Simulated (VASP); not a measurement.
A run of VASP 6.6.1:

INCAR

```
PREC = Accurate ; ENCUT = 580
EDIFF = 1E-6 ; ISMEAR = -1
SIGMA = 0.05 ; LREAL = False
LASPH = True ; NELM = 60
ALGO = Normal ; ISIF = 3
LWAVE = False ; LCHARG = False
GGA = PE ; IBRION = 2
NSW = 60 ; EDIFFG = -0.005
```

Contents of KPOINTS:

```
Automatic mesh
0
Gamma
  11 11 11
```

Contents of POSCAR:

```
TaP
1.0
   -1.6624996000      1.6624996000      5.7006965200
    1.6624996000     -1.6624996000      5.7006965200
    1.6624996000      1.6624996000     -5.7006965200
Ta P
2 2
Direct
    0.7495844200      0.7495844200      0.0000000000
    0.4995844200      0.9995844200      0.5000000000
    0.1664175700      0.1664175700      0.0000000000
    0.9164175700      0.4164175700      0.5000000000
```

Potentials or basis: VASP PAW PBE potentials, release 54 (Ta, P).

Launch:

```bash
$ cat potpaw_PBE.54/Ta/POTCAR potpaw_PBE.54/P/POTCAR > POTCAR
$ mpirun -np 1 vasp_std > vasp.out
```

Hardware: 1 thread of Intel(R) Xeon(R) 6975P-C (Granite Rapids) (shared host).

Problem. Estimate the wall time of this run.

Solution. Wall time 5.7 min on 1 thread of Intel(R) Xeon(R) 6975P-C (Granite Rapids) (shared host), peak memory 0.42 GiB. Counts: scf iterations 42, k points 126, ion steps 9.
